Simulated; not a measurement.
Cs₃Bi₂Br₉ (P-3m1) from a database structure at its r2SCAN geometry, run at 2 levels of theory. (Simulation; spin polarisation is off.)

The r2SCAN input:
```yaml
crystal:
  lattice:
    - [8.0397308549, 0.0, 0.0]
    - [-4.0198654275, 6.96261116, 0.0]
    - [0.0, 0.0, 9.9369819324]
  atoms:
    - { symbol: Cs, position: [0.3333333333, 0.6666666667, 0.3370874121] }
    - { symbol: Cs, position: [0.6666666667, 0.3333333333, 0.6629125879] }
    - { symbol: Cs, position: [0.0, 0.0, 0.0] }
    - { symbol: Bi, position: [0.3333333333, 0.6666666667, 0.8102722013] }
    - { symbol: Bi, position: [0.6666666667, 0.3333333333, 0.1897277987] }
    - { symbol: Br, position: [0.1672525333, 0.3345050666, 0.6624908034] }
    - { symbol: Br, position: [0.6654949334, 0.8327474667, 0.6624908034] }
    - { symbol: Br, position: [0.1672525333, 0.8327474667, 0.6624908034] }
    - { symbol: Br, position: [0.8327474667, 0.6654949334, 0.3375091966] }
    - { symbol: Br, position: [0.8327474667, 0.1672525333, 0.3375091966] }
    - { symbol: Br, position: [0.5, 0.5, 0.0] }
    - { symbol: Br, position: [0.5, 0.0, 0.0] }
    - { symbol: Br, position: [0.0, 0.5, 0.0] }
    - { symbol: Br, position: [0.3345050666, 0.1672525333, 0.3375091966] }
kpoints:
  mp_grid: { grid: [6, 6, 4] }
  band_path:
    path:
      - [0.0, 0.0, 0.0]
      - [0.5, 0.0, 0.0]
      - [0.3333333333, 0.3333333333, 0.0]
      - [0.0, 0.0, 0.5]
      - [0.5, 0.0, 0.5]
      - [0.3333333333, 0.3333333333, 0.5]
      - [-0.09375, 0.177083, 0.0]
    npoints: 1
hamiltonian:
  xc: r2scan
scf:
  occupations: { method: fixed }
  n_extra_bands: 7
output:
  forces: true
  stress: true
  eigenvalues: true
```

Main results, then, where recorded, the levels near the gap in eV from the Fermi energy (columns number the bands from 0), one row a point of the path (Γ, M, K, A, L, H, (-0.094, 0.177, 0)):
```
Crystal: 14 atoms, lattice volume = 556.248 Å³
Symmetry: 12 space group operations
Space group: P-3m1 (ITA 164)
```
```
Basis set: ecut = 500 eV, 14143 PW (Γ)
Bands: 67, of which v1, the nominal top of the filled ones, is band 60 counted from 1 (59 counted from 0)
k-points: 24 of 144
Free energy (F): -67035.606897 eV
Fermi energy:    2.397697 eV
--- Forces (eV/Å), atoms counted from 1 ---
  atom   1  Cs      0.00000      0.00000      0.00060
  atom   2  Cs      0.00000      0.00000    -0.00060
  atom   3  Cs      0.00000      0.00000      0.00000
  atom   4  Bi      0.00000      0.00000    -0.00266
  atom   5  Bi      0.00000      0.00000      0.00266
  atom   6  Br      0.00000      0.00053      0.00052
  atom   7  Br    -0.00046    -0.00027      0.00052
  atom   8  Br      0.00046    -0.00027      0.00052
  atom   9  Br      0.00000    -0.00053    -0.00052
  atom  10  Br    -0.00046      0.00027    -0.00052
  atom  11  Br      0.00000      0.00000      0.00000
  atom  12  Br      0.00000      0.00000      0.00000
  atom  13  Br      0.00000      0.00000      0.00000
  atom  14  Br      0.00046      0.00027    -0.00052
--- Stress (GPa, compression-positive) ---
       -0.009216       0.000000       0.000000
        0.000000      -0.009216       0.000000
        0.000000       0.000000      -0.005963
  P = ⅓ Tr σ = -0.0081 GPa (-0.081 kbar)
```
```tsv
band_56	band_57	band_58	band_59	band_60	band_61	band_62
-0.754	-0.743	-0.693	-0.004	2.880	3.549	3.549
-0.908	-0.603	-0.583	-0.283	3.496	3.506	3.571
-0.741	-0.741	-0.387	-0.387	3.158	3.747	3.747
-0.571	-0.571	-0.567	-0.473	3.110	3.119	3.119
-0.745	-0.732	-0.469	-0.303	3.212	3.684	3.783
-0.910	-0.910	-0.338	-0.338	3.643	3.643	3.664
-0.827	-0.703	-0.680	0.002	3.067	3.492	3.533
```

r2SCAN gives an indirect gap of 2.879 eV, from k = (-0.094, 0.177, 0) to Γ; the least direct gap is 2.885 eV at Γ. Least and direct gap differ so little that the kind isn't settled.

PBE0. Against the first input these blocks differ (the band path and keys that only write files left aside):
```yaml
kpoints:
  mp_grid: { grid: [3, 3, 2] }
hamiltonian:
  xc: pbe0
```

```
Basis set: ecut = 420 eV, 10983 PW (Γ)
Bands: 67, of which v1, the nominal top of the filled ones, is band 60 counted from 1 (59 counted from 0)
k-points: 6 of 18
Exchange kernel: α = 0.2500, full range, Wigner–Seitz truncation, v(0) = 15977.5505 eV·Å³, q-mesh 3×3×2
hybrid outer 1: dexx = +4.263e-2 eV, tail = 1.29e-4 eV
hybrid outer 2: dexx = +3.259e-6 eV, tail = 7.07e-8 eV, Δε = 1.89e-3 eV, ΔF = 1.18e-2 eV/Å
hybrid outer 3: dexx = +1.088e-9 eV, tail = 1.17e-9 eV, Δε = 2.75e-5 eV, ΔF = 3.57e-4 eV/Å
Free energy (F): -66901.310915 eV
Fermi energy:    1.830433 eV
--- Forces (eV/Å), atoms counted from 1 ---
  atom   1  Cs      0.00000      0.00000      0.00220
  atom   2  Cs      0.00000      0.00000    -0.00220
  atom   3  Cs      0.00000      0.00000      0.00000
  atom   4  Bi      0.00000      0.00000    -0.10531
  atom   5  Bi      0.00000      0.00000      0.10531
  atom   6  Br      0.00000      0.11748      0.06323
  atom   7  Br    -0.10174    -0.05874      0.06323
  atom   8  Br      0.10174    -0.05874      0.06323
  atom   9  Br      0.00000    -0.11748    -0.06323
  atom  10  Br    -0.10174      0.05874    -0.06323
  atom  11  Br      0.00000      0.00000      0.00000
  atom  12  Br      0.00000      0.00000      0.00000
  atom  13  Br      0.00000      0.00000      0.00000
  atom  14  Br      0.10174      0.05874    -0.06323
--- Stress (GPa, compression-positive) ---
        0.123815       0.000000       0.000000
        0.000000       0.123815       0.000000
        0.000000       0.000000       0.162008
  P = ⅓ Tr σ = 0.1365 GPa (1.365 kbar)
```
```tsv
band_56	band_57	band_58	band_59	band_60	band_61	band_62
-1.015	-1.015	-0.982	0.000	3.889	4.606	4.606
-1.200	-0.855	-0.703	-0.328	4.558	4.562	4.632
-1.019	-1.019	-0.454	-0.454	4.181	4.831	4.831
-0.840	-0.840	-0.838	-0.489	4.138	4.139	4.139
-1.013	-1.012	-0.556	-0.345	4.245	4.755	4.871
-1.209	-1.209	-0.391	-0.391	4.717	4.717	4.732
-1.098	-0.979	-0.959	0.005	4.089	4.542	4.588
```

With PBE0 the valence top lies at k = (-0.094, 0.177, 0) and the conduction bottom at Γ, 3.88 eV higher; the smallest vertical gap, at Γ, is 3.89 eV. Least and direct gap differ so little that the kind isn't settled. The mean stress, +0.1 GPa, is small, and the program warns that its thresholds are loose for a hybrid's stress.

Small level splittings and stresses of the hybrids carry the error of their coarser meshes.

Totals of different functionals can't be compared.

Spin-orbit coupling is left out; in compounds of Pb, Bi, Tl or Hg it can lower a gap by up to about 1 eV, split its edges or invert the bands.

The meshes of the hybrids are coarse, so their gaps aren't converged to the digits shown.

Wall times with 14 atoms in the input: r2SCAN single point, 9.8 s; PBE band structure, 21 s; PBE relaxation, 27 s; r2SCAN relaxation, 29 s; PBE0 single point, 2.1 min. They ran on one NVIDIA H100 GPU, with 2 threads of AMD EPYC 7R13 (Zen 3). Each time covers all that its run computed. The hosts were shared with other jobs. The program was a development build.
